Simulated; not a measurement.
Input and command of a plane-wave DFT calculation:

```yaml
crystal:
  lattice:
    - [4.1565024029, 0.0, 0.0]
    - [0.0, 5.8781820702, 0.0]
    - [0.0, 0.0, 25.2347536043]
  atoms:
    - { symbol: In, position: [0.5, 0.5, 0.3368370515] }
    - { symbol: P, position: [0.0, 0.25, 0.3368370515] }
    - { symbol: In, position: [0.0, 0.0, 0.4191937582] }
    - { symbol: P, position: [0.5, 0.75, 0.4191937582] }
    - { symbol: In, position: [0.5, 0.5023590702, 0.5050721348] }
    - { symbol: P, position: [0.0, 0.2550858035, 0.5020558229] }
    - { symbol: In, position: [0.0, -0.0645769471, 0.5673554946] }
    - { symbol: P, position: [0.5, 0.7226615025, 0.5924163994] }
    - { symbol: F, position: [0.5, 0.7226615025, 0.6574061364], spin: 1.0 }
basis:
  ecutwfc: 420
kpoints:
  mp_grid: { grid: [7, 5, 1] }
hamiltonian:
  xc: pbesol
scf:
  occupations: { method: gaussian, width: 0.05 }
output:
  forces: true
  eigenvalues: true
  populations: true
  write_density: true
  write_potential: true
  elf: true
  volumetric_format: npy
magnetization:
  spin_polarized: true
relax:
  adjacent_minimum: "off"
  f_tol: 0.03
  max_steps: 70
  constraints: [{ sites: [0, 1, 2, 3] }]
efield:
  axis: 3
  dipole_correction: true
  ramp_width: 0.04
```

```bash
dft run input.yaml --threads 2 --pin off --max-ram 5120MiB --backend cpu --events-out ev --progress --plain --runs-dir out
```

Processor: Arm Neoverse V2, 2 threads, on a host shared with other jobs.

Question: Estimate time, memory and problem size.

Answer: About 7.5 min on 2 threads of Arm Neoverse V2, on a shared host, peak memory 1.1 GiB. It solves 49 bands at 12 k points (the mesh reduced by symmetry) with about 11911 plane waves, in 56 SCF iterations over 5 ionic steps.
